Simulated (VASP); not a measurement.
SiC (Moissanite 3C):

```xyz
2
Lattice="0.0000 2.1790 2.1790 2.1790 0.0000 2.1790 2.1790 2.1790 0.0000" Properties=species:S:1:pos:R:3 pbc="T T T"
Si    0.0000    0.0000    0.0000
C     3.2685    3.2685    3.2685
```

Base run:

```yaml
Program: VASP 6.6.1
Functional: r2SCAN
Potentials_or_basis: VASP PAW PBE potentials, release 64 (Si, C)
Cutoff: 520 eV
k_mesh: 10 × 10 × 10
Occupations: fermi-dirac, width 0.05 eV
Spin: no spin polarisation
```

Its results: band gap on the k mesh 1.72 eV, indirect (least direct gap 5.06 eV); pressure -0.4 GPa.

Problem. The run is repeated on the same cell with these changes: functional from r2SCAN to rSCAN; further incar settings from ALGO = Normal; EDIFF = 1e-07; NBANDS = 11 to ALGO = Normal; EDIFF = 1e-06; NBANDS = 11. What comes out?

Solution. Band gap on the k mesh 1.75 eV, indirect (least direct gap 5.08 eV); pressure -1.4 GPa.

Caveats: the PAW data sets were made with another functional, which shifts forces and pressure a little.

Wall-clock times with 2 atoms in the input: r2SCAN band structure, 62 s; rSCAN band structure, 68 s. They ran on one MPI rank of Intel Xeon Platinum 8259CL (Skylake/Cascade Lake). The times give a sense of scale, and aren't a controlled comparison. The hosts were shared with other jobs, which can slow a run.
